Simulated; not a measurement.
# BaGe2S5: a single-point run

Aim: the field gradients at the nuclei of BaGe2S5, from a sound single-point run.

Program: an electronic-structure code. Level of theory: DFT, PBE, plane-wave PAW, default files, scalar-relativistic. These are calculated values, not measurements.

## (1) Starting point

The structure is cubic, space group Fd-3m (No. 227). The conventional cell has a = 14.899 Å, b = 14.899 Å, c = 14.899 Å, α = 90.00°, β = 90.00°, γ = 90.00°. Ba (site symmetry -3m) is surrounded by 6 S at 3.22 Å. Ge (site symmetry 3m) has 4 S at 2.19 to 2.20 Å as nearest neighbours. S (site symmetry 3m) is surrounded by 1 Ge at 2.19 Å. S (site symmetry 2mm) is surrounded by 2 Ge at 2.20 Å.

As a file:

```cif
data_structure
_symmetry_space_group_name_H-M 'Fd-3m:1'
_symmetry_Int_Tables_number 227
_cell_length_a 14.8990
_cell_length_b 14.8990
_cell_length_c 14.8990
_cell_angle_alpha 90.000
_cell_angle_beta 90.000
_cell_angle_gamma 90.000
_cell_volume 3307.28
loop_
_atom_site_label
_atom_site_type_symbol
_atom_site_symmetry_multiplicity
_atom_site_Wyckoff_symbol
_atom_site_fract_x
_atom_site_fract_y
_atom_site_fract_z
_atom_site_occupancy
Ba1 Ba 16 d 0.12500 0.62500 0.12500 1
Ge1 Ge 32 e 0.33300 0.33300 0.33300 1
S1 S 32 e 0.41790 0.41790 0.41790 1
S2 S 48 f 0.25000 0.25000 0.42310 1
```

## (2) The run

Input file input.yaml:

```yaml
crystal:
  lattice:
    - [0.0, 7.4495, 7.4495]
    - [7.4495, 0.0, 7.4495]
    - [7.4495, 7.4495, 0.0]
  atoms:
    - { symbol: Ba, position: [0.125, 0.125, 0.125] }
    - { symbol: Ba, position: [0.625, 0.125, 0.125] }
    - { symbol: Ba, position: [0.125, 0.125, 0.625] }
    - { symbol: Ba, position: [0.125, 0.625, 0.125] }
    - { symbol: Ge, position: [0.833, 0.833, 0.833] }
    - { symbol: Ge, position: [0.749, 0.417, 0.417] }
    - { symbol: Ge, position: [0.833, 0.833, 0.501] }
    - { symbol: Ge, position: [0.417, 0.749, 0.417] }
    - { symbol: Ge, position: [0.501, 0.833, 0.833] }
    - { symbol: Ge, position: [0.417, 0.417, 0.417] }
    - { symbol: Ge, position: [0.833, 0.501, 0.833] }
    - { symbol: Ge, position: [0.417, 0.417, 0.749] }
    - { symbol: S, position: [0.9179, 0.9179, 0.9179] }
    - { symbol: S, position: [0.0037, 0.3321, 0.3321] }
    - { symbol: S, position: [0.9179, 0.9179, 0.2463] }
    - { symbol: S, position: [0.3321, 0.0037, 0.3321] }
    - { symbol: S, position: [0.2463, 0.9179, 0.9179] }
    - { symbol: S, position: [0.3321, 0.3321, 0.3321] }
    - { symbol: S, position: [0.9179, 0.2463, 0.9179] }
    - { symbol: S, position: [0.3321, 0.3321, 0.0037] }
    - { symbol: S, position: [0.9231, 0.9231, 0.5769] }
    - { symbol: S, position: [0.6731, 0.6731, 0.3269] }
    - { symbol: S, position: [0.5769, 0.5769, 0.9231] }
    - { symbol: S, position: [0.3269, 0.3269, 0.6731] }
    - { symbol: S, position: [0.5769, 0.9231, 0.9231] }
    - { symbol: S, position: [0.3269, 0.6731, 0.6731] }
    - { symbol: S, position: [0.9231, 0.5769, 0.5769] }
    - { symbol: S, position: [0.6731, 0.3269, 0.3269] }
    - { symbol: S, position: [0.6731, 0.3269, 0.6731] }
    - { symbol: S, position: [0.9231, 0.5769, 0.9231] }
    - { symbol: S, position: [0.3269, 0.6731, 0.3269] }
    - { symbol: S, position: [0.5769, 0.9231, 0.5769] }
kpoints:
  mp_grid: { grid: [4, 4, 4] }
scf:
  occupations: { method: fermi_dirac, width: 0.02 }
  max_iter: 50
hamiltonian:
  xc: pbe
  pseudopotentials: { kind: paw }
output:
  forces: true
  stress: true
  populations: true
  efg:
    quadrupole_moments_barn: { Ba: 0.236, Ge: -0.196, S: -0.0694 }
    contact_densities: true
magnetization:
  spin_polarized: true
  initial_magnetization: 15
```

Started as:

```console
dft run input.yaml --threads 1 --pin off --max-ram 3072MiB --backend cpu --events-out ev --progress --plain --runs-dir out
```

The program printed:

```text
Warning: RAYON_NUM_THREADS=1 ignored (pool sized by the plan → 1); use --threads N
Ba: output.efg is read without spin–orbit coupling, which moves field gradients at and beside such atoms by some per cent and up to a factor of two; PAW files take it under magnetization.noncollinear and magnetization.spin_orbit
Engine: dft, aarch64-unknown-linux-gnu
Pseudopotentials: kind: paw
Pseudopotential: Ba, paw, valence charge 10, recommended cutoff 420 eV (normal), Ba.paw
Pseudopotential: Ge, paw, valence charge 14, recommended cutoff 420 eV (normal), Ge.paw
Pseudopotential: S, paw, valence charge 6, recommended cutoff 420 eV (normal), S.paw
Functional definition: PBE
  parameter kappa = 0.804
  parameter beta = 0.06672455060314922
  exchange = pbe_x(kappa = kappa, mu = beta*pi^2/3)
  correlation = pbe_c(beta = beta)
Crystal: 32 atoms, lattice volume = 826.821 Å³
Basis set: ecut = 420 eV, 16265 PW (Γ), exchange–correlation on 144×144×144 points (8 copies of the dense FFT grid, shifted against one another)
Bands: 176, of which v1, the nominal top of the filled ones, is band 136 counted from 1 (135 counted from 0)
Symmetry: 48 space group operations
Space group: Fd-3m (ITA 227), of the structure as read, at distance tolerance 9.4e-5 Å
Magnetic group: BNS 227.128 (UNI 1630), of the structure as read, at distance tolerance 9.4e-5 Å
k-points: 8 of 64
Non-local potential: Ba, projectors of the file, l = 0: 3, l = 1: 2, l = 2: 2, l = 3: 2
Non-local potential: Ge, projectors of the file, l = 0: 2, l = 1: 2, l = 2: 3, l = 3: 1
Non-local potential: S, projectors of the file, l = 0: 2, l = 1: 2, l = 2: 2
PAW form: soft (Blöchl's): semilocal exchange-correlation on the pseudo side does not see the compensation charge
PAW one-centre angular grid: Ba, 194 points (default); XC on 64 Gauss nodes
PAW one-centre angular grid: Ge, 590 points (default); XC on 64 Gauss nodes
PAW one-centre angular grid: S, 110 points (default); XC on 64 Gauss nodes
Initial density: superposition of atomic densities (chi_scale 0.1, normalization cell, long waves kept (reshape's long-wave potential 0.37 eV rms))
Starting moments: Σ|m| = 15 μB on 32 of 32 sites
Initial wavefunctions: pseudopotential atomic-orbital guess
Functional: x = pbe(κ = 0.804, μ = 0.2195149727645171), c = pbe(β = 0.06672455060314922)
SCF iter   1: F=—  HF=-76235.437692 eV  |F-HF|=—  |Δ(HF+E_count)|=         —  Δρ=3.99e-2 (↑3.99e-2 ↓3.28e-2)  dr2=2.02e2  dr2_m=4.36e0  M=15.000 μB ∫|m|=15.009 μB  β_m=1.00  ethr=3.10e-3  ⟨swp⟩=10.9  Hψ=16303  notcnv=0  defer=159
preconditioner: auto → Kerker (q_TF=auto, 2.267 Å⁻¹)  [metal: Δε(μ)=0.014 eV  Ē_g=8.504 eV  σ=0.020 eV  W_gap=0.17  n_scr=168 (ndim 8)  ℏωp=16.3 eV  f_vac=0.006  D(μ)=38.94/eV (n_scr^D=330)]
spin=Collinear: Kerker preconditioning applied to the charge; magnetization (m = ρ↑ − ρ↓) channel mixes plain (no charge-response kernel on spin).
SCF iter   2: F=—  HF=-76236.918389 eV  |F-HF|=—  |Δ(HF+E_count)|=         —  Δρ=2.75e-2 (↑2.01e-2 ↓2.75e-2)  dr2=5.75e1  dr2_m=1.54e0  M=0.000 μB ∫|m|=1.870 μB  β_m=0.30  ethr=3.10e-3  ⟨swp⟩=3.9  Hψ=5708  notcnv=0  defer=384
Mixer restart at iter 2: flushing history
[... 1 line left out ...]
spin=Collinear: Resta preconditioning applied to the charge; magnetization (m = ρ↑ − ρ↓) channel mixes plain (no charge-response kernel on spin).
[... 9 lines left out ...]
spin-set hold released at iteration 10 (site moments contracting): the magnetisation degrees of freedom join the quasi-Newton model from the next iteration; the mixer history was flushed
[... 3 lines left out ...]
SCF iter  14: F=—  HF=-76225.791739 eV  |F-HF|=—  |Δ(HF+E_count)|=   2.14e-6  Δρ=4.57e-6 (↑4.22e-6 ↓4.57e-6)  dr2=2.23e-7  dr2_m=1.13e-7  M=0.000 μB ∫|m|=0.001 μB  β_m=0.74  ethr=1.82e-9  ⟨swp⟩=2.0  Hψ=4443  notcnv=0  defer=485
SCF iter  15: F=—  HF=-76225.791740 eV  |F-HF|=—  |Δ(HF+E_count)|=   3.27e-7  Δρ=1.25e-6 (↑1.25e-6 ↓1.15e-6)  dr2=3.98e-8  dr2_m=7.75e-9  M=0.000 μB ∫|m|=0.000 μB  β_m=0.87  ethr=3.68e-11  ⟨swp⟩=17.4  Hψ=20037  notcnv=0
[... 104 lines left out ...]
  atom  19  S  V_zz =   +16.932727   η = 0.0000   by run symmetry: allowed   C_q = -28.4145 MHz
            electrostatic potential = -1632.792284 V   contact ρ = 19768.003763 e/Å³   contact ρ_s (e/Å³): all electrons +0.000003, valence +0.000003
  atom  20  S  V_zz =   +16.932727   η = 0.0000   by run symmetry: allowed   C_q = -28.4145 MHz
            electrostatic potential = -1632.792284 V   contact ρ = 19768.003763 e/Å³   contact ρ_s (e/Å³): all electrons +0.000003, valence +0.000003
  atom  21  S  V_zz =   -18.769686   η = 0.3812   by run symmetry: allowed   C_q = +31.4971 MHz
            electrostatic potential = -1632.068987 V   contact ρ = 19769.287331 e/Å³   contact ρ_s (e/Å³): all electrons -0.000008, valence -0.000008
  atom  22  S  V_zz =   -18.769686   η = 0.3812   by run symmetry: allowed   C_q = +31.4971 MHz
            electrostatic potential = -1632.068987 V   contact ρ = 19769.287331 e/Å³   contact ρ_s (e/Å³): all electrons -0.000008, valence -0.000008
  atom  23  S  V_zz =   -18.769686   η = 0.3812   by run symmetry: allowed   C_q = +31.4971 MHz
            electrostatic potential = -1632.068987 V   contact ρ = 19769.287331 e/Å³   contact ρ_s (e/Å³): all electrons -0.000008, valence -0.000008
  atom  24  S  V_zz =   -18.769686   η = 0.3812   by run symmetry: allowed   C_q = +31.4971 MHz
            electrostatic potential = -1632.068987 V   contact ρ = 19769.287331 e/Å³   contact ρ_s (e/Å³): all electrons -0.000008, valence -0.000008
  atom  25  S  V_zz =   -18.769686   η = 0.3812   by run symmetry: allowed   C_q = +31.4971 MHz
            electrostatic potential = -1632.068987 V   contact ρ = 19769.287331 e/Å³   contact ρ_s (e/Å³): all electrons -0.000008, valence -0.000008
  atom  26  S  V_zz =   -18.769686   η = 0.3812   by run symmetry: allowed   C_q = +31.4971 MHz
            electrostatic potential = -1632.068987 V   contact ρ = 19769.287331 e/Å³   contact ρ_s (e/Å³): all electrons -0.000008, valence -0.000008
  atom  27  S  V_zz =   -18.769686   η = 0.3812   by run symmetry: allowed   C_q = +31.4971 MHz
            electrostatic potential = -1632.068987 V   contact ρ = 19769.287331 e/Å³   contact ρ_s (e/Å³): all electrons -0.000008, valence -0.000008
  atom  28  S  V_zz =   -18.769686   η = 0.3812   by run symmetry: allowed   C_q = +31.4971 MHz
            electrostatic potential = -1632.068987 V   contact ρ = 19769.287331 e/Å³   contact ρ_s (e/Å³): all electrons -0.000008, valence -0.000008
  atom  29  S  V_zz =   -18.769686   η = 0.3812   by run symmetry: allowed   C_q = +31.4971 MHz
            electrostatic potential = -1632.068987 V   contact ρ = 19769.287331 e/Å³   contact ρ_s (e/Å³): all electrons -0.000008, valence -0.000008
  atom  30  S  V_zz =   -18.769686   η = 0.3812   by run symmetry: allowed   C_q = +31.4971 MHz
            electrostatic potential = -1632.068987 V   contact ρ = 19769.287331 e/Å³   contact ρ_s (e/Å³): all electrons -0.000008, valence -0.000008
  atom  31  S  V_zz =   -18.769686   η = 0.3812   by run symmetry: allowed   C_q = +31.4971 MHz
            electrostatic potential = -1632.068987 V   contact ρ = 19769.287331 e/Å³   contact ρ_s (e/Å³): all electrons -0.000008, valence -0.000008
  atom  32  S  V_zz =   -18.769686   η = 0.3812   by run symmetry: allowed   C_q = +31.4971 MHz
            electrostatic potential = -1632.068987 V   contact ρ = 19769.287331 e/Å³   contact ρ_s (e/Å³): all electrons -0.000008, valence -0.000008
--- Band table (eV; the first three rows and the last of 16) ---
[... 4 lines left out ...]
--- Löwdin populations: 32 sites ---
  site symbol       q [e]    m [muB]
     0     Ba      8.3261    -0.0000
     1     Ba      8.3261    -0.0000
     2     Ba      8.3261    -0.0000
     3     Ba      8.3261    -0.0000
     4     Ge     13.3945    -0.0000
     5     Ge     13.3945    -0.0000
     6     Ge     13.3945    -0.0000
     7     Ge     13.3945    -0.0000
     8     Ge     13.3945    -0.0000
     9     Ge     13.3945    -0.0000
    10     Ge     13.3945    -0.0000
    11     Ge     13.3945    -0.0000
    12      S      6.7134     0.0000
    13      S      6.7134     0.0000
    14      S      6.7134     0.0000
    15      S      6.7134     0.0000
    16      S      6.7134     0.0000
    17      S      6.7134     0.0000
    18      S      6.7134     0.0000
    19      S      6.7134     0.0000
    20      S      6.2972    -0.0000
    21      S      6.2972    -0.0000
    22      S      6.2972    -0.0000
    23      S      6.2972    -0.0000
    24      S      6.2972    -0.0000
    25      S      6.2972    -0.0000
    26      S      6.2972    -0.0000
    27      S      6.2972    -0.0000
    28      S      6.2972    -0.0000
    29      S      6.2972    -0.0000
    30      S      6.2972    -0.0000
    31      S      6.2972    -0.0000
  spilling = 0.008332 (of n_electrons = 272.000000)
```

It took 5.9 min on 1 thread of Arm Neoverse V2, shared host; peak memory 2.3 GiB.

## (3) A second look at the input

The program finished normally, with warnings (gradients without spin orbit, seeded moment not kept). Its log warns: «the starting moments were not kept: the SCF closed with an absolute magnetisation of 1.8e-5 μB, where they sum to 15 μB in size (32 sites) ...»

Look at the input: magnetization.spin_polarized is true; magnetization.initial_magnetization is 15. What could go wrong: unrealistic starting moment. The run ends with a total moment of 0.00 μB. The run converged, but that does not make its result sound.

The test: delete magnetization.spin_polarized and magnetization.initial_magnetization (the default then holds).

## (4) Second run, to compare

Besides the cure, the input differs in scf.max_iter.

Changes to input.yaml since step 2:

```diff
@@ -42,3 +42,2 @@
   occupations: { method: fermi_dirac, width: 0.02 }
-  max_iter: 50
 hamiltonian:
@@ -53,4 +52 @@
     contact_densities: true
-magnetization:
-  spin_polarized: true
-  initial_magnetization: 15
```

Started as:

```console
dft run input.yaml --threads 1 --pin off --max-ram 3072MiB --backend cpu --events-out ev --progress --plain --runs-dir out
```

Excerpt of the output:

```text
[...]
Basis set: ecut = 420 eV, 16265 PW (Γ), exchange–correlation on 144×144×144 points (8 copies of the dense FFT grid, shifted against one another)
[...]
k-points: 8 of 64
[...]
SCF iter   1: F=—  HF=-76225.800186 eV  |F-HF|=—  |Δ(HF+E_count)|=         —  Δρ=1.22e-3  dr2=1.28e-2  ethr=1.77e-3  ⟨swp⟩=7.2  Hψ=5952  notcnv=0  defer=49
preconditioner: auto → Resta (q_TF=auto, 2.267 Å⁻¹)  ε∞=3.9  [insulator: Δε(μ)=2.118 eV  Ē_g=10.264 eV  σ=0.020 eV  W_gap=1.00  n_scr=168 (ndim 8)  ℏωp=17.5 eV  f_vac=0.019  D(μ)=0.00/eV (n_scr^D=0)  ε∞_Penn≈3.9]
SCF iter   2: F=—  HF=-76225.789532 eV  |F-HF|=—  |Δ(HF+E_count)|=   1.07e-2  Δρ=6.98e-4  dr2=3.62e-3  ethr=4.71e-6  ⟨swp⟩=2.5  Hψ=2707  notcnv=0  defer=208
[...]
SCF iter   6: F=—  HF=-76225.791739 eV  |F-HF|=—  |Δ(HF+E_count)|=   3.23e-6  Δρ=1.12e-5  dr2=1.20e-6  ethr=4.55e-9  ⟨swp⟩=2.0  Hψ=1604  notcnv=0  defer=208
SCF iter   7: F=-76225.791740 eV  HF=-76225.791740 eV  |F-HF|=4.52e-8  |Δ(HF+E_count)|=   5.92e-7  Δρ=2.26e-6  dr2=5.86e-8  ethr=3.68e-11  ⟨swp⟩=10.8  Hψ=8667  notcnv=0
[...]
SCF converged after 7 iterations
Free energy (F): -76225.791740 eV
[...]
E sigma→0 (E₀):  -76225.791740 eV
Fermi energy:    6.008597 eV
[...]
  P = ⅓ Tr σ = 3.1931 GPa (31.931 kbar)
[...]
```

It took 1.9 min on 1 thread of Arm Neoverse V2, shared host; peak memory 1.8 GiB.

Site by site (atoms counted from 1):

| site | atoms | first shell | V_zz (10²¹ V/m²) | η | C_Q (MHz) |
| --- | --- | --- | --- | --- | --- |
| Ba | 1, 2, 3, 4 | 6 S at 3.22 Å | -13.67 | 0.00 | -78.0 (¹³⁷Ba) |
| Ge | 5, 6, 7, 8, … | 4 S at 2.19–2.20 Å | -2.76 | 0.00 | 13.1 (⁷³Ge) |
| S13 | 13, 14, 15, 16, … | 1 Ge at 2.19 Å; also 3 Ba at 3.22 Å | 16.93 | 0.00 | -28.4 (³³S) |
| S21 | 21, 22, 23, 24, … | 2 Ge at 2.20 Å, angle 105° | -18.77 | 0.38 | 31.5 (³³S) |

V_zz is the principal component of the electric field gradient with the largest magnitude, η = (V_xx − V_yy)/V_zz and C_Q = eQV_zz/h. Q values from Pyykkö, Mol. Phys. 116, 1328 (2018).

| run | ending | energy change | pressure (GPa) | gap (eV) | force (eV/Å) | cycles | time |
| --- | --- | --- | --- | --- | --- | --- | --- |
| first try | converged | 0.0 meV/atom | 3.2 | 2.12 | 0.78 | 16 | 5.9 min |
| second try | converged | 0 | 3.2 | 2.12 | 0.78 | 7 | 1.9 min |

## (5) What came out

| quantity | value |
| --- | --- |
| first try | converged, 16 SCF cycles |
| setting under test | spin_polarized true, initial_magnetization 15 |
| second try | converged, 7 SCF cycles |
| energy (zero set by the potentials) | -76225.7917 eV |
| pressure | 3.19 GPa |
| gap on the mesh | 2.12 eV |
| largest force | 0.776 eV/Å |
| largest V_zz in size | 18.77 × 10²¹ V/m² at S21 |

Both runs end at the same energy: the doubtful setting did not spoil the result here, but it cost 16 cycles against 7. The largest force in the second run is 0.776 eV/Å, so the atoms are not at their relaxed places.

The gaps are Kohn-Sham values of a semilocal functional, not quasiparticle or optical gaps. Such gaps usually fall short of the measured ones.
